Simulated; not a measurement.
**How the functional moves the response of TiPbO₃ (Pm-3m) (PBEsol, r²SCAN and LDA)**

```yaml
crystal:
  lattice:
    - [3.91933, 0.00000, 0.00000]
    - [0.00000, 3.91933, 0.00000]
    - [0.00000, 0.00000, 3.91933]
  atoms:
    - { symbol: Ti, position: [0.50000, 0.50000, 0.50000] }
    - { symbol: Pb, position: [0.00000, 0.00000, 0.00000] }
    - { symbol: O, position: [0.00000, 0.50000, 0.50000] }
    - { symbol: O, position: [0.50000, 0.00000, 0.50000] }
    - { symbol: O, position: [0.50000, 0.50000, 0.00000] }
```

This cell (12.04 Å³ an atom) was relaxed by PAW under PBEsol, and each functional gets its own cell relaxed so. Quantity: elastic moduli (Hill averages, relaxed ions; θ_D from sound speeds over directions).

Runs: (1) PBEsol, all-electron LAPW, scalar-relativistic; k mesh 6×6×6, strains of ±0.005, fixed occupations, basis error target 1 meV/atom. (2) r²SCAN, all-electron LAPW, scalar-relativistic; k mesh 6×6×6, strains of ±0.008, fixed occupations, basis error target 1 meV/atom. (3) LDA, all-electron LAPW, scalar-relativistic; k mesh 6×6×6, strains of ±0.008, fixed occupations, basis error target 0.5 meV/atom.

Under PBEsol: B = 190 GPa, G = 99.0 GPa, C11 = 318 GPa, C44 = 101 GPa, ν = 0.278, θ_D = 498 K.

Which way does r²SCAN move the volume, and by how much?

a = 3.935 Å, 12.19 Å³ an atom: 1.2 % larger.

What does r²SCAN give for these quantities?

```csv
quantity,PBEsol,r²SCAN,change
B,190 GPa,193 GPa,+1 %
G,99.0 GPa,103 GPa,+4 %
C11,318 GPa,320 GPa,under 1 %
C44,101 GPa,109 GPa,+7 %
ν,0.278,0.272,-2 %
θ_D,498 K,509 K,+2 %
```

Which way does LDA move the volume, and by how much?

a = 3.884 Å, 11.72 Å³ an atom: 2.7 % smaller.

What does LDA give for these quantities?

| quantity | PBEsol | LDA | change |
| --- | --- | --- | --- |
| B | 190 GPa | 207 GPa | +8 % |
| G | 99.0 GPa | 106 GPa | +7 % |
| C11 | 318 GPa | 349 GPa | +10 % |
| C44 | 101 GPa | 105 GPa | +4 % |
| ν | 0.278 | 0.281 | under 1 % |
| θ_D | 498 K | 513 K | +3 % |

Keep in mind: no spin-orbit coupling on heavy atoms; cubic perovskites of this kind tilt or polarise below some temperature, which these cells can't show.

Wall-clock times with 5 atoms in the input: LDA elastic-constant run, 1.8 min on 2 threads of Intel Xeon 6975P-C (Granite Rapids); PBEsol elastic-constant run, 3.7 min on 2 threads of Arm Neoverse V1; r2SCAN elastic-constant run, 5 min on 2 threads of Arm Neoverse V1. Launch command: `dft run input.yaml --threads 2 --pin off --max-ram 6144MiB --backend cpu --events-out ev --progress --plain --runs-dir out`. This isn't a like-for-like benchmark. The hosts were shared, and the program was a development build.
